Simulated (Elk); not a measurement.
## InRh: Fourier components of the all-electron density

```xyz
2
Lattice="3.2097 0.0000 0.0000 0.0000 3.2097 0.0000 0.0000 0.0000 3.2097" Properties=species:S:1:pos:R:3 pbc="T T T"
In    0.0000    0.0000    0.0000
Rh    1.6048    1.6048    1.6048
```

Atoms are numbered in the order listed.

Structure from Materials Project entry mp-899 (possibly hypothetical), not relaxed further.

Spin–orbit coupling is left out, though it moves levels of the heavy atoms by tenths of an eV or more.

All numbers below come from DFT, PBE, all-electron APW+lo, Dirac cores, scalar-relativistic bands (Elk 11.2.3 with local patches).

The runs use a Γ-centred 9×9×9 k mesh, Fermi–Dirac smearing of 0.0544 eV, R·Kmax = 8 on the mean sphere radius, lmax = 10, no spin polarisation; no run of a second program bears this one out, and levels, gaps and moments can depend on Elk's basis and start.

|F| is in electrons for the cell listed above (2 atoms), for atoms at rest (no thermal factor, no anomalous dispersion); h k l refer to that cell's reciprocal vectors, one member of each set of equal d and |F|.

List the first reflections with d and |F|.


```tsv
h k l	count	d (Å)	sin θ/λ (1/Å)	F modulus (e)
1 0 0	6	3.2097	0.156	3.55
0 1 -1	12	2.2696	0.220	73.09
1 1 -1	8	1.8531	0.270	3.54
2 0 0	6	1.6048	0.312	63.48
1 0 2	24	1.4354	0.348	3.18
1 1 2	24	1.3103	0.382	57.22
0 2 -2	12	1.1348	0.441	52.64
1 2 -2	24	1.0699	0.467	2.41
0 3 0	6	1.0699	0.467	2.48
3 0 -1	24	1.0150	0.493	49.11
3 1 1	24	0.9678	0.517	2.15
2 -2 2	8	0.9266	0.540	46.43
2 3 0	24	0.8902	0.562	1.91
1 -2 -3	48	0.8578	0.583	44.20
0 4 0	6	0.8024	0.623	42.33
2 -2 -3	24	0.7785	0.642	1.59
4 0 1	24	0.7785	0.642	1.64
4 1 -1	24	0.7565	0.661	40.79
3 3 0	12	0.7565	0.661	40.82
3 3 1	24	0.7364	0.679	1.51
```

What is F(000)?

The number of electrons in the cell, 94.

The Elk run behind this (2 atoms in its input) took 42 s (wall time) on one thread of Intel Xeon 6975P-C (Granite Rapids). Launch command: `OMP_NUM_THREADS=1 elk`. The host was shared with other jobs.
